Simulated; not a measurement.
Clean, relaxed (001) surface of SiNi, space group Pmmn (No. 59) (top face towards +c; atoms held fixed, by place in the list: 1, 2, 3, 4):

```xyz
8
Lattice="3.0553 0.0000 0.0000 0.0000 3.2583 0.0000 0.0000 0.0000 24.9418" Properties=species:S:1:pos:R:3 pbc="T T T"
Si    0.0000    0.0000    8.5000
Ni    1.5276    1.6292    9.3735
Ni    0.0000    0.0000   10.8588
Si    1.5276    1.6292   11.7324
Si    0.0000    0.0000   13.2428
Ni    1.5276    1.6292   14.0876
Ni    0.0000    0.0000   15.6128
Si    1.5276    1.6292   16.4538
```

All numbers below come from an electronic-structure code, DFT PBE, scalar-relativistic, plane waves, PAW. Cutoff 420 eV; k points 9×9×1 on the computed 8-atom cell (Γ-centred); Gaussian smearing, width 0.10 eV; no spin polarisation. A dipole correction removes the field between periodic images along c.

C (atom) is put at the top (Si) at (0.50, 0.50) site, one adsorbate per 10.0 Å², and relaxed. The adsorption energy is E(slab + adsorbate) − E(slab) − E(free adsorbate, spin-polarised where open-shell). Heights count from the highest slab atom after relaxation. Bonded neighbours lie within 1.25 times the sum of covalent radii (1.35 for H) and, on that scale, within 12 % of the closest. With the adsorbate the cell is lengthened along c to keep the vacuum.

**Question.** How strongly does it bind, and where does its anchoring atom end?

**Answer.** -3.33 eV; at (0.50, 0.50), 1 bonded neighbour (Si).

**Question.** How high does its anchoring atom sit over the highest slab atom, and what is the shortest contact with the surface?

**Answer.** 1.83 Å; C–Si 1.83 Å.

**Question.** The clean face has a work function of 4.55 eV. How does the adsorbate change it?

**Answer.** By +3.03 eV.

Each end is the local minimum or symmetric point that its start leads to. The slab is only 7.9 Å thick, so the energies aren't converged with thickness.

The adsorbed runs have no spin polarisation, so weakly bound open-shell ends lie too high.

The reference crystal is a form of SiNi, which isn't its usual structure.

Wall times, where recorded: PBE relaxation (3 runs, 8 to 9 atoms), 80 s to 3.3 min each on 2 threads of Arm Neoverse V2; PBE cell relaxation (4 atoms), 2.1 min on one thread of Arm Neoverse V2; PBE single point, 2.5 min on 4 threads (processor not recorded). Launch command of the longest: `dft run input.yaml --threads 2 --pin off --max-ram 5120MiB --backend cpu --events-out ev --progress --plain --runs-dir out`. Each time covers all that its run computed. Some hosts were shared with other jobs. The program was a development build.
